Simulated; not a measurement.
# VCl2O: how the settings move a single-point run

Aim: see which settings change the result for VCl2O, by how much, and at what cost.

Computed with an electronic-structure code (reference: DFT, PBE, PAW with the program's default frozen-core files, scalar-relativistic, unless a step's input says otherwise).

## 1. The system as given

Symmetry: Immm, No. 71, orthorhombic system. The conventional cell has a = 3.518 Å, b = 3.642 Å, c = 13.089 Å, α = 90.00°, β = 90.00°, γ = 90.00°. V (site symmetry mmm) is surrounded by 2 O at 1.82 Å and 4 Cl at 2.42 Å. Cl (site symmetry mm2) has 2 V at 2.42 Å as nearest neighbours. O (site symmetry mmm) has 2 V at 1.82 Å as nearest neighbours.

Structure file:

```
V Cl O
1.0
    -1.75894    1.82108    6.54455
     1.75894   -1.82108    6.54455
     1.75894    1.82108   -6.54455
V Cl O
1 2 1
Direct
  0.50000 0.00000 0.50000
  0.62718 0.62718 0.00000
  0.37282 0.37282 0.00000
  0.00000 0.00000 0.00000
```

## 2. Reference

The input, input.yaml:

```yaml
crystal:
  lattice:
    - [-1.758944, 1.82108, 6.544549]
    - [1.758944, -1.82108, 6.544549]
    - [1.758944, 1.82108, -6.544549]
  atoms:
    - { symbol: V, position: [0.5, 0.0, 0.5] }
    - { symbol: Cl, position: [0.627182, 0.627182, 0.0] }
    - { symbol: Cl, position: [0.372818, 0.372818, 0.0] }
    - { symbol: O, position: [0.0, 0.0, 0.0] }
kpoints:
  mp_grid: { grid: [8, 8, 8] }
scf:
  occupations: { method: fermi_dirac, width: 0.05 }
  lower_state_search: "off"
hamiltonian:
  xc: pbe
  pseudopotentials: { kind: paw }
output:
  forces: true
  stress: true
  eigenvalues: true
  populations: true
  dos: { projected: true, de: 0.1, e_range: [-8, 5] }
```

On the command line:

```
$ dft run input.yaml --threads 2 --pin off --max-ram 6144MiB --backend cpu --events-out ev --progress --plain --runs-dir out
```

From the output:

```text
[...]
Basis set: ecut = 420 eV, 1639 PW (Γ), FFT grids on a1+a3, a2+a3, a3, exchange–correlation on 50×48×96 points (8 copies of the dense FFT grid, shifted against one another)
[...]
k-points: 95 of 512
[...]
SCF iter   1: F=—  HF=-5642.516084 eV  |F-HF|=—  |Δ(HF+E_count)|=         —  Δρ=5.30e-3  dr2=9.49e-3  ethr=1.77e-3  ⟨swp⟩=5.9  Hψ=9304  notcnv=0
preconditioner: auto → LDOS  [metal: Δε(μ)=0.120 eV  Ē_g=8.089 eV  σ=0.050 eV  W_gap=0.45  n_scr=20 (ndim 8)  ℏωp=20.3 eV  f_vac=0.173  D(μ)=2.20/eV (n_scr^D=12)  β→1.0]
SCF iter   2: F=—  HF=-5642.516034 eV  |F-HF|=—  |Δ(HF+E_count)|=   5.03e-5  Δρ=2.42e-3  dr2=2.10e-3  ethr=2.88e-5  ⟨swp⟩=2.0  Hψ=4703  notcnv=0
[...]
SCF iter   6: F=—  HF=-5642.514954 eV  |F-HF|=—  |Δ(HF+E_count)|=   3.14e-7  Δρ=1.80e-5  dr2=2.53e-7  ethr=8.09e-9  ⟨swp⟩=2.1  Hψ=2882  notcnv=0
SCF iter   7: F=-5642.514954 eV  HF=-5642.514954 eV  |F-HF|=1.26e-8  |Δ(HF+E_count)|=   1.14e-7  Δρ=6.63e-6  dr2=3.62e-8  ethr=3.03e-10  ⟨swp⟩=4.0  Hψ=6665  notcnv=0
[...]
SCF converged after 7 iterations
Free energy (F): -5642.514954 eV
[...]
E sigma→0 (E₀):  -5642.503912 eV
[...]
Fermi energy:    4.101170 eV
[...]
  P = ⅓ Tr σ = -3.4590 GPa (-34.590 kbar)
[...]
```

It took 2.6 s on 2 threads of Intel Xeon 6975P-C (Granite Rapids), shared host; peak memory 0.5 GiB.

## 3. Variant: xc pbesol, ecutwfc 400 eV

input.yaml, as its differences from that of step 2:

```diff
@@ -16,3 +16,3 @@
 hamiltonian:
-  xc: pbe
+  xc: pbesol
   pseudopotentials: { kind: paw }
@@ -23,2 +23,3 @@
   populations: true
-  dos: { projected: true, de: 0.1, e_range: [-8, 5] }
+basis:
+  ecutwfc: "400 eV"
```

On the command line:

```
$ dft run input.yaml --threads 2 --pin off --max-ram 6144MiB --backend cpu --events-out ev --progress --plain --runs-dir out
```

What it wrote, cut to the lines that bear on the results:

```text
Warning: basis.ecutwfc = 400 eV is below the records' recommended 420 eV, and the density's cutoff is lower with it unless basis.ecutrho_ratio is high enough to keep the records' density cutoff: compare with a run at a higher cutoff
[...]
Pseudopotentials: kind: paw
Pseudopotential: V, paw, valence charge 13, recommended cutoff 420 eV (normal)
Pseudopotential: Cl, paw, valence charge 7, recommended cutoff 420 eV (normal)
Pseudopotential: O, paw, valence charge 6, recommended cutoff 420 eV (normal)
Functional definition: PBEsol
[...]
Crystal: 4 atoms, lattice volume = 83.853 Å³
Basis set: ecut = 400 eV, 1509 PW (Γ), FFT grids on a1+a3, a2+a3, a3, exchange–correlation on 48×48×96 points (8 copies of the dense FFT grid, shifted against one another)
Bands: 21, of which v1, the nominal top of the filled ones, is band 17 counted from 1 (16 counted from 0)
Symmetry: 8 space group operations
Space group: Immm (ITA 71), of the structure as read, at distance tolerance 4.4e-5 Å
k-points: 95 of 512
[...]
SCF iter   1: F=—  HF=-5571.364005 eV  |F-HF|=—  |Δ(HF+E_count)|=         —  Δρ=1.12e-2  dr2=9.16e-2  ethr=1.77e-3  ⟨swp⟩=6.0  Hψ=9313  notcnv=0
[...]
SCF iter   8: F=-5571.345137 eV  HF=-5571.345137 eV  |F-HF|=1.28e-9  |Δ(HF+E_count)|=   5.92e-8  Δρ=3.47e-6  dr2=6.57e-9  ethr=3.03e-10  ⟨swp⟩=4.0  Hψ=6474  notcnv=0
[...]
SCF converged after 8 iterations
Free energy (F): -5571.345137 eV
[...]
E sigma→0 (E₀):  -5571.334307 eV
Entropy (-TS):   -0.021660 eV (-5.415 meV/atom)
Fermi energy:    4.042878 eV
[...]
--- Forces (eV/Å), atoms counted from 1 ---
  atom   1  V     -0.00000000     0.00000000     0.00000000
  atom   2  Cl    -0.00000000     0.00000000    -0.42038507
  atom   3  Cl     0.00000000     0.00000000     0.42038507
  atom   4  O     -0.00000000     0.00000000     0.00000000
[...]
--- Stress (GPa, compression-positive) ---
       -8.588691       0.000000       0.000000
        0.000000      -7.997653      -0.000000
        0.000000      -0.000000      -2.814103
  P = ⅓ Tr σ = -6.4668 GPa (-64.668 kbar)
--- Band table (eV; the first three rows and the last of 95) ---
  k-point 0: bands = ["-61.2647", "-35.3636", "-35.1518", "-35.0211", "-14.5512", "-11.3454", "-10.9520", "-1.1833", "0.0171", "0.2458", "0.5715", "0.6796", "1.4807", "1.9902", "2.2299", "2.3762", "3.5899", "3.7492", "4.4077", "5.7024", "5.8701"]
[...]
--- Löwdin populations: 4 sites ---
  site symbol       q [e]
     0      V     11.8749
     1     Cl      7.2288
     2     Cl      7.2288
     3      O      6.5381
  spilling = 0.003924 (of n_electrons = 33.000000)
```

Run time: 2.7 s. Hardware: 2 threads of Intel Xeon 6975P-C (Granite Rapids), shared host; peak memory 0.47 GiB.

A change of functional puts the total energy on another scale; the pressure goes from -3.5 to -6.5 GPa and the largest force goes from 0.11 to 0.42 eV/Å. The cutoff changed too. The cutoff is under what these potentials recommend, as the log warns, so basis error is mixed in.

## 4. Side by side

```
                         run     ending   energy change  pressure (GPa)  gap (eV)  force (eV/Å)  cycles   time
                   reference  converged               -            -3.5      0.00          0.11       7  2.6 s
1: xc pbesol, ecutwfc 400 eV  converged  not comparable            -6.5      0.00          0.42       8  2.7 s
```

Times don't compare one to one where runs were asked for different outputs or read a saved state (see the inputs); cycles may leave out searches for a lower state.

Residual by cycle in the longest SCF loop of each run; runs are numbered as in the table. The quantity is the density residual dr2, in eV.

```
cycle  reference   run 1
    1    0.00949  0.0916
    2     0.0021   0.254
    3     5.6e-5  0.0212
    4     4.4e-5  1.9e-4
    5     2.7e-6  1.1e-5
    6     2.5e-7  1.3e-6
    7     3.6e-8  1.9e-7
    8          -  6.6e-9
```

**Reading.** After a change of functional the difference of the totals has no physical meaning; the pressure goes from -3.5 to -6.5 GPa and the largest force goes from 0.11 to 0.42 eV/Å. The cutoff changed too. The cutoff is under what these potentials recommend, as the log warns, so basis error is mixed in. Run 1 ran under the cutoff that the potentials recommend, as the log warns, so basis error is mixed into its values. The reference leaves spin out although V can carry a moment, so its state need not be the lowest.

No run allows spin polarisation, though the cell holds V.
